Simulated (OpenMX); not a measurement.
Runs of OpenMX 3.8.5 on AlAs. The structure is cubic, space group F-43m (No. 216). The conventional cell has a = 5.661 Å, b = 5.661 Å, c = 5.661 Å, α = 90.00°, β = 90.00°, γ = 90.00°. As (site symmetry -43m) is surrounded by 4 Al at 2.45 Å. Al (site symmetry -43m) is surrounded by 4 As at 2.45 Å. 

```csv
task,level,potentials or basis,spin,cell,k mesh,SCF threshold,gap on the mesh (eV),pressure (GPa),largest force (eV/Å)
single point,PBE+D3(BJ),"OpenMX 2013 PBE set, As7.0-s3p2d2, Al7.0-s2p2d1, grid cutoff 700 Ry",off,"atom 1 moved by [0.0, -0.0354, -0.0354] A",5 × 5 × 5,1e-08 Ha,1.60,-,0.49
single point,PBE+D3(BJ),"OpenMX 2013 PBE set, As7.0-s3p2d2, Al7.0-s2p2d1, grid cutoff 700 Ry",off,"atom 2 moved by [0.0, 0.0354, 0.0354] A",5 × 5 × 5,1e-08 Ha,1.60,-,0.49
atomic charges,LDA,"OpenMX 2013 LDA set, As7.0-s3p2d2f1, Al7.0-s3p2d2, grid cutoff 500 Ry",off,as given,9 × 9 × 9,1e-08 Ha,1.47,-1.0,-
single point,PBE+D3(BJ),"OpenMX 2013 PBE set, As7.0-s3p2d2, Al7.0-s2p2d1, grid cutoff 700 Ry",off,"atom 2 moved by [0.0, -0.0354, -0.0354] A",5 × 5 × 5,1e-08 Ha,1.60,-,0.50
single point,LDA-PW92,"OpenMX 2013 LDA set, As7.0-s3p2d2, Al7.0-s2p2d1, grid cutoff 500 Ry","non-collinear, ferromagnetic start, SOC",as given,7 × 7 × 7,1e-07 Ha,1.46,-,-
single point,PBE+D3(BJ),"OpenMX 2013 PBE set, As7.0-s3p2d2, Al7.0-s2p2d1, grid cutoff 700 Ry",off,"atom 1 moved by [0.0, 0.0354, 0.0354] A",5 × 5 × 5,1e-08 Ha,1.60,-,0.50
single point,LDA,"OpenMX 2013 LDA set, As7.0-s3p2d2, Al7.0-s2p2d1, grid cutoff 500 Ry",off,volume scaled by 0.8,9 × 9 × 9,1e-08 Ha,(b),24.8,-
single point,PBE+D3(BJ),"OpenMX 2013 PBE set, As7.0-s3p2d2, Al7.0-s2p2d1, grid cutoff 700 Ry",off,as given,5 × 5 × 5,1e-08 Ha,(a),-,-
```

Alike in all rows: smearing fermi-dirac 0.05 eV.

Question: Fill in the values left out.

Answer: (a) 1.75; (b) 1.06.

Caveats: an odd mesh through Γ misses points on the zone boundary, where band edges often lie; the basis of atomic orbitals isn't converged, which shifts pressures, moduli and gaps; total energies with and without spin-orbit coupling shouldn't be compared in this program (some runs).

A k mesh can miss the band edges, and rows without SOC leave out spin-orbit coupling on As.

Time and hardware: 8 timed runs behind this (inputs of 2 atoms) took 73 s to 4.4 min of wall time each (median 74 s), on one thread of Arm Neoverse V1. For example: LDA single point, 73 s; PBE+D3(BJ) single point (5 runs), 74 s each; LDA-PW92 single point with spin-orbit coupling, 2.9 min. The times give a sense of scale, and aren't a controlled comparison. The hosts were shared with other jobs.
